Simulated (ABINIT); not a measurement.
# MnIr (R-3m) in ABINIT: optical spectrum with LDA

Aim: the optical spectrum of MnIr with LDA.

All numbers are computed with ABINIT 10.8.3 (patched build); they aren't measurements. Logs are shortened: lines on timing, memory, paths and dates and some standing lists are left out, and cuts for length are marked. The log counts tension as positive stress, the text compression.

### 1 The structure

Symmetry: R-3m, No. 166, trigonal system. The conventional cell has a = 2.649 Å, b = 2.649 Å, c = 12.720 Å, α = 90.00°, β = 90.00°, γ = 120.00°. Ir (site symmetry -3m) has 6 Mn at 2.61 Å and 6 Ir at 2.65 Å as nearest neighbours. Mn (site symmetry -3m) is surrounded by 6 Ir at 2.61 Å and 6 Mn at 2.65 Å.

The cell comes from a database or a generator and needn't be the stable form of this composition.

### 2 Optical spectrum, LDA, collinear spin, ferromagnetic start

run.abi

```
# Datasets
ndtset 3

# Pseudopotentials
pp_dirpath "./"
pseudos "Ir.upf, Mn.upf"

# Structure
acell 4.5073088921 4.5073088921 4.5073088921 Angstrom
rprim
     0.2938775091     0.1696702590     0.9406636024
    -0.2938775091     0.1696702590     0.9406636024
     0.0000000000    -0.3393405180     0.9406636024
ntypat 2
znucl 77 25
natom 2
typat 1 2
xred
            0.0            0.0            0.0
            1/2            1/2            1/2

# Plane-wave basis
ecut 1251.723767 eV

# k points
ngkpt 14 14 14
nshiftk 1
shiftk 0.0 0.0 0.0
istwfk *1

# Exchange and correlation
ixc 7

# Bands and occupations
occopt 3
tsmear 0.00367493

# Spin
nsppol 2
spinat
     0.0000000000     0.0000000000     0.6000000000
     0.0000000000     0.0000000000     4.0000000000

# SCF cycle
nstep 80

# Output
iomode 3
prteig 0
prtebands 0

# Dataset 1: ground state
nband1 22
tolvrs1 1.0e-12
prtden1 1
prtwf1 0
kptopt1 1

# Dataset 2: empty bands at fixed density
iscf2 -3
getden2 1
nband2 28
nbdbuf2 4
tolwfr2 1.0e-12
nstep2 120
prtden2 0
kptopt2 1

# Dataset 3: wave functions and velocity matrix elements in the full zone
optdriver3 8
wfk_task3 "wfk_optics_fullbz"
getwfk3 2
nband3 24
kptopt3 1
prtevk3 1
inclvkb3 2
```

optic.abi

```
&FILES
 ddkfile_1 = 'runo_DS3_1_EVK.nc',
 ddkfile_2 = 'runo_DS3_2_EVK.nc',
 ddkfile_3 = 'runo_DS3_3_EVK.nc',
 wfkfile = 'runo_DS3_WFK.nc'
/
&PARAMETERS
 broadening = 0.007350,
 domega = 0.002,
 maxomega = 0.8,
 scissor = 0.000000,
 tolerance = 0.002
/
&COMPUTATIONS
 num_lin_comp = 2,
 lin_comp = 11,33,
 num_nonlin_comp = 0
/
```

Potentials or basis: PseudoDojo NC SR LDA v0.4.1 standard.

Command:

```
mpirun --bind-to none -np 4 abinit run.abi > log 2>&1
optic optic.abi > optic.log 2>&1
```

run.abo:

```text
.Version 10.8.3 of ABINIT
 DATASET    1 : space group R-3 m (#166); Bravais hR (rhombohedral)
================================================================================
 Values of the parameters that define the memory need for DATASET  1.
     intxc =       0    ionmov =       0      iscf =       7    lmnmax =       8
     lnmax =       8     mgfft =      54  mpssoang =       4    mqgrid =    3001
     natom =       2  nloc_mem =       1    nspden =       2   nspinor =       1
    nsppol =       2      nsym =      12    n1xccc =    2501    ntypat =       2
    occopt =       3   xclevel =       1
       mpw =        2619          nfft =      157464          nkpt =         288
================================================================================
================================================================================
[... 13 lines left out ...]
 DATASET    3 : space group R-3 m (#166); Bravais hR (rhombohedral)
================================================================================
 Values of the parameters that define the memory need for DATASET  3.
     intxc =       0    ionmov =       0      iscf =       7    lmnmax =       8
     lnmax =       8     mgfft =      54  mpssoang =       4    mqgrid =    3001
     natom =       2  nloc_mem =       1    nspden =       2   nspinor =       1
    nsppol =       2      nsym =      12    n1xccc =    2501    ntypat =       2
    occopt =       3   xclevel =       1
       mpw =        2619          nfft =      157464          nkpt =         288
================================================================================
================================================================================

--------------------------------------------------------------------------------
------------- Echo of variables that govern the present computation ------------
--------------------------------------------------------------------------------
 -outvars: echo values of preprocessed input variables --------
            acell      8.5175793709E+00  8.5175793709E+00  8.5175793709E+00 Bohr
              amu      1.92220000E+02  5.49380500E+01
             ecut      4.60000000E+01 Hartree
           getden1          0
           getden2          1
           getden3          0
           getwfk1          0
           getwfk2          0
           getwfk3          2
             iscf1          7
             iscf2         -3
             iscf3          7
                       outvar_i_n : Printing only first  50 k-points.
              ixc           7
           jdtset        1    2    3
                       outvar_i_n : Printing only first  50 k-points.
         kptrlatt       14    0    0      0   14    0      0    0   14
          kptrlen      7.00875003E+01
            natom           2
            nband1         22
            nband2         28
            nband3         24
           nbdbuf1          0
           nbdbuf2          4
           nbdbuf3          0
           ndtset           3
            ngfft          54      54      54
             nkpt         288
           nspden           2
           nsppol           2
            nstep1         80
            nstep2        120
            nstep3         80
             nsym          12
           ntypat           2
                       prtocc : prtvol=0, do not print more k-points.
                       1.000000  1.000000  1.000000  1.000000  1.000000  1.000000
                       1.000000  1.000000  1.000000  1.000000  1.000000  1.000000
                       1.000000  1.000000  1.000000  1.000000  0.000000  0.000000
                       0.000000  0.000000  0.000000  0.000000
                       1.000000  1.000000  1.000000  1.000000  1.000000  1.000000
                       1.000000  1.000000  1.000000  1.000000  1.000000  1.000000
                       1.000000  1.000000  1.000000  1.000000  0.000000  0.000000
                       0.000000  0.000000  0.000000  0.000000
                       1.000000  1.000000  1.000000  1.000000  1.000000  1.000000
                       1.000000  1.000000  1.000000  1.000000  1.000000  1.000000
                       1.000000  1.000000  1.000000  1.000000  0.000000  0.000000
                       0.000000  0.000000  0.000000  0.000000
                       1.000000  1.000000  1.000000  1.000000  1.000000  1.000000
                       1.000000  1.000000  1.000000  1.000000  1.000000  1.000000
[... 968 lines left out ...]
- [  0.0000E+00,   0.0000E+00,   0.0000E+00, Ir]
- [  5.0000E-01,   5.0000E-01,   5.0000E-01, Mn]
cartesian_forces: null
force_length_stats: {min: null, max: null, mean: null, }
...

 Integrated electronic and magnetization densities in atomic spheres:
 ------------------------------------------------------------------------------------------------------------
 Radius=ratsph(iatom), smearing ratsm=  0.0000. Diff(up-dn)=approximate z local magnetic moment.
    Atom    Radius    up_density   dn_density  Total(up+dn)  Diff(up-dn)
    1 Ir   2.00000     6.676114     6.699639     13.375752    -0.023525
    2 Mn   2.00000     6.918337     6.038615     12.956952     0.879721
 ------------------------------------------------------------------------------------------------------------
  Sum:                13.594450    12.738254     26.332704     0.856196
 Total magnetization (from the atomic spheres):                0.856196
 Total magnetization (exact up - dn):                          0.901301

================================================================================

 ----iterations are completed or convergence reached----

 Mean square residual over all n,k,spin=   49.423E-14; max=  10.000E-13
 reduced coordinates (array xred) for    2 atoms
       0.000000000000      0.000000000000      0.000000000000
       0.500000000000      0.500000000000      0.500000000000

 cartesian coordinates (angstrom) at end:
    1      0.00000000000000     0.00000000000000     0.00000000000000
    2      0.00000000000000    -0.00000000000000     6.35979212935851
 length scales=  8.517579370938  8.517579370938  8.517579370938 bohr
              =  4.507308892100  4.507308892100  4.507308892100 angstroms
 Eigenvalues (hartree) for nkpt= 288  k points, SPIN UP:
 kpt#   1, nband= 28, wtk=  0.00036, kpt=  0.0000  0.0000  0.0000 (reduced coord)
  -2.85162   -2.34086   -1.26189   -1.24879   -1.24879   -1.20643   -1.19834   -1.19834
   0.19221    0.32101    0.42812    0.42812    0.48841    0.48841    0.49112    0.54927
   0.54927    0.56207    0.60451    0.60451    0.86023    1.10064    1.20116    1.31530
   1.31530    1.39402    1.39402    1.42030
      occupation numbers for kpt#   1
   1.00000    1.00000    1.00000    1.00000    1.00000    1.00000    1.00000    1.00000
   1.00000    1.00000    1.00000    1.00000    1.00000    1.00000    1.00000    0.97975
   0.97975    0.59807    0.00001    0.00001    0.00000    0.00000    0.00000    0.00000
   0.00000    0.00000    0.00000    0.00000
 prteigrs : prtvol=0 or 1, do not print more k-points.

 Eigenvalues (hartree) for nkpt= 288  k points, SPIN DOWN:
 kpt#   1, nband= 28, wtk=  0.00036, kpt=  0.0000  0.0000  0.0000 (reduced coord)
  -2.85210   -2.30817   -1.26156   -1.24916   -1.24916   -1.17284   -1.16486   -1.16486
   0.19449    0.32431    0.42997    0.42997    0.50149    0.50149    0.51097    0.56607
   0.57716    0.57716    0.62462    0.62462    0.87032    1.10140    1.20242    1.32139
   1.32139    1.39615    1.39615    1.42525
      occupation numbers for kpt#   1
   1.00000    1.00000    1.00000    1.00000    1.00000    1.00000    1.00000    1.00000
   1.00000    1.00000    1.00000    1.00000    1.00000    1.00000    1.00000    0.33387
   0.02388    0.02388    0.00000    0.00000    0.00000    0.00000    0.00000    0.00000
   0.00000    0.00000    0.00000    0.00000
 prteigrs : prtvol=0 or 1, do not print more k-points.

--- !EnergyTerms
iteration_state     : {dtset: 2, }
comment             : Components of total free energy in Hartree
kinetic             :  7.99554205608124E+01
hartree             :  3.89395864830455E+01
xc                  : -3.93693651062768E+01
Ewald energy        : -1.67148309279719E+02
psp_core            :  8.07788170530772E+00
local_psp           : -1.42734332332847E+02
non_local_psp       : -1.48778407873742E+00
internal            : -2.23766902048415E+02
'-kT*entropy'       : -3.14047316508776E-03
total_energy        : -2.23770042521580E+02
...

--- !EnergyTermsDC
iteration_state     : {dtset: 2, }
comment             : '"Double-counting" decomposition of free energy'
band_energy         : -1.79783027013881E+01
Ewald energy        : -1.67148309279719E+02
psp_core            :  8.07788170530772E+00
xc_dc               : -4.67181710979450E+01
internal            : -2.23766901373744E+02
'-kT*entropy'       : -3.14047316508776E-03
total_energy_dc     : -2.23770041846909E+02
...

================================================================================
== DATASET  3 ==================================================================

--- !DatasetInfo
iteration_state: {dtset: 3, }
dimensions: {natom: 2, nkpt: 288, mband: 24, nsppol: 2, nspinor: 1, nspden: 2, mpw: 2619, }
cutoff_energies: {ecut:  46.0, pawecutdg:  -1.0, }
electrons: {nelect:   3.20000000E+01, charge:   0.00000000E+00, occopt:   3.00000000E+00, tsmear:   3.67493000E-03, }
meta: {optdriver: 8, wfk_task: 7, }
...

 mkfilename : getwfk/=0, take file _WFK from output of DATASET   2.

 Exchange-correlation functional for the present dataset will be:
  LDA: Perdew-Wang 92 LSD fit to Ceperley-Alder data - ixc=7
  J.P.Perdew and Y.Wang, PRB 45, 13244 (1992)

--------------------------------------------------------------------------------

 Computation of velocity matrix elements (DDK)

 Parameters extracted from the Abinit header:
    ecut:     46.0
    nkpt:    2744
    mband:   28
    nsppol:  2
    nspinor: 1
    useylm:  0
    inclvkb: 2
    bmin: 1, bmax: 28
    Computing diagonal and off-diagonal matrix elements
    Between band index bmin: 1, bmax: 28

== END DATASET(S) ==============================================================
================================================================================

 -outvars: echo values of variables after computation  --------
            acell      8.5175793709E+00  8.5175793709E+00  8.5175793709E+00 Bohr
           etotal1    -2.2377004185E+02
           etotal2    -2.2377004185E+02
           etotal3     0.0000000000E+00
            fcart1    -0.0000000000E+00 -0.0000000000E+00 -0.0000000000E+00
                      -0.0000000000E+00 -0.0000000000E+00 -0.0000000000E+00
            fcart3     0.0000000000E+00  0.0000000000E+00  0.0000000000E+00
                       0.0000000000E+00  0.0000000000E+00  0.0000000000E+00
            rprim      2.9387750910E-01  1.6967025900E-01  9.4066360240E-01
                      -2.9387750910E-01  1.6967025900E-01  9.4066360240E-01
                       0.0000000000E+00 -3.3934051800E-01  9.4066360240E-01
           strten1     5.7168346680E-04  5.7168345996E-04  5.4894092241E-04
                       0.0000000000E+00  0.0000000000E+00  0.0000000000E+00
           strten3     0.0000000000E+00  0.0000000000E+00  0.0000000000E+00
                       0.0000000000E+00  0.0000000000E+00  0.0000000000E+00
           xangst      0.0000000000E+00  0.0000000000E+00  0.0000000000E+00
                       4.3971056364E-17 -3.2595943053E-17  6.3597921294E+00
             xred      0.0000000000E+00  0.0000000000E+00  0.0000000000E+00
                       5.0000000000E-01  5.0000000000E-01  5.0000000000E-01
 Calculation completed.
```

It took 20 min on 4 MPI ranks of Intel Xeon 6975P-C (Granite Rapids), shared host; peak memory 9.6 GiB.

What came out:

| Quantity | Value |
| --- | --- |
| Free energy | -6089.0930 eV |
| Pressure | -16.6 GPa |
| Band gap on the k mesh | none (metal or under the smearing width) |
| Net moment | 0.90 μB per cell |
| Site moments | Ir -0.02; Mn +0.88 μB |

Stress tensor (GPa, compression positive):
```
-16.82   0.00   0.00
  0.00 -16.82   0.00
  0.00   0.00 -16.15
```

Dielectric function (mean over the directions given):
| energy (eV) | real part | imaginary part |
| --- | --- | --- |
| 0.33 | 87.16 | 81.54 |
| 0.76 | 36.09 | 64.04 |
| 1.31 | 12.22 | 51.46 |
| 1.74 | 2.84 | 40.25 |
| 2.29 | -2.76 | 31.88 |
| 2.83 | -8.07 | 24.04 |
| 3.27 | -8.04 | 16.80 |
| 3.81 | -6.85 | 12.00 |
| 4.25 | -5.49 | 9.58 |
| 4.79 | -4.15 | 7.82 |
| 5.33 | -3.95 | 6.31 |
| 5.77 | -3.00 | 4.99 |
| 6.31 | -2.04 | 4.17 |
| 6.75 | -1.49 | 3.80 |
| 7.29 | -0.68 | 3.36 |
| 7.84 | 0.01 | 3.41 |
| 8.27 | 0.25 | 3.41 |
| 8.82 | 0.48 | 3.84 |
| 9.36 | 0.11 | 4.00 |
| 9.80 | -0.12 | 3.74 |
| 10.34 | -0.28 | 3.36 |
| 10.78 | -0.23 | 3.04 |
| 11.32 | -0.07 | 2.81 |
| 11.86 | -0.07 | 2.73 |
| 12.30 | 0.01 | 2.50 |
| 12.84 | 0.22 | 2.47 |
| 13.28 | 0.19 | 2.40 |
| 13.82 | 0.22 | 2.30 |
| 14.37 | 0.23 | 2.20 |
| 14.80 | 0.38 | 2.05 |
| 15.35 | 0.53 | 2.05 |
| 15.89 | 0.58 | 2.10 |
| 16.33 | 0.61 | 2.06 |
| 16.87 | 0.78 | 2.10 |
| 17.31 | 0.87 | 2.13 |
| 17.85 | 0.98 | 2.35 |
| 18.39 | 1.16 | 2.77 |
| 18.83 | 0.84 | 3.46 |
| 19.38 | -0.26 | 3.35 |
| 19.92 | -0.58 | 3.03 |

Caveat: the intraband (Drude) term is left out; small starting moments can end in a higher magnetic state in this program; spectra need much finer meshes, so this one isn't converged; independent-particle spectra lack excitons; so large a pressure means that the cell lies far from this level's equilibrium, or that cutoff or potentials fall short; the moment fell far below its start of 4 μB, so a state of higher moment may lie lower in energy.
